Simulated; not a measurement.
The system is HfCo.

```
Hf Co
1.0
     3.16400    0.00000    0.00000
     0.00000    3.16400    0.00000
     0.00000    0.00000    3.16400
Hf Co
1 1
Direct
  0.50000 0.50000 0.50000
  0.00000 0.00000 0.00000
```

Base run:

```yaml
Program: an electronic-structure code
Functional: r2SCAN
Potentials_or_basis: built-in PAW
Cutoff: "500 eV (not typed: the program's choice for these potentials)"
k_mesh: 8 × 8 × 8
Occupations: fermi-dirac, width 0.05 eV
Spin: non-collinear spin, ferromagnetic start, spin-orbit coupling
Starting_moments: "[[0.0, 0.0, 0.0], [0.0, 0.0, 2.0]] μB"
```

Its results: band gap on the k mesh none (metal or under the smearing width); pressure 0.2 GPa; net moment 0.97 μB per cell.

Task: The run is repeated on the same cell with these changes: spin from non-collinear spin, ferromagnetic start, spin-orbit coupling to collinear spin, ferromagnetic start; potential files from those of the base run to others of the same set; moments at the start from [0.0, 0.0, 0.0, 0.0, 0.0, 2.0] to [0.0, 2.0]. What comes out?

Result: Band gap on the k mesh none (metal or under the smearing width); pressure 0.7 GPa; net moment 0.96 μB per cell; site moments Hf -0.18; Co +1.43 μB.

Caveats: the magnetic or orbital state may not be the lowest; the PAW data sets come from PBE, with cores solved anew for the run's functional, which leaves a small shift of forces and pressure; spin-orbit coupling is left out, which moves the levels of the heavy elements (some runs).

Wall times with 2 atoms in the input: r2SCAN band structure, 6.2 s; r2SCAN band structure with spin-orbit coupling, 34 s. They ran on 2 threads of Intel Xeon Platinum 8488C (Sapphire Rapids). Launch command: `dft run input.yaml --threads 2 --pin off --max-ram 5632MiB --backend cpu --events-out ev --progress --plain --runs-dir out`. The times give a sense of scale, and aren't a controlled comparison. The hosts were shared with other jobs. The program was a development build.
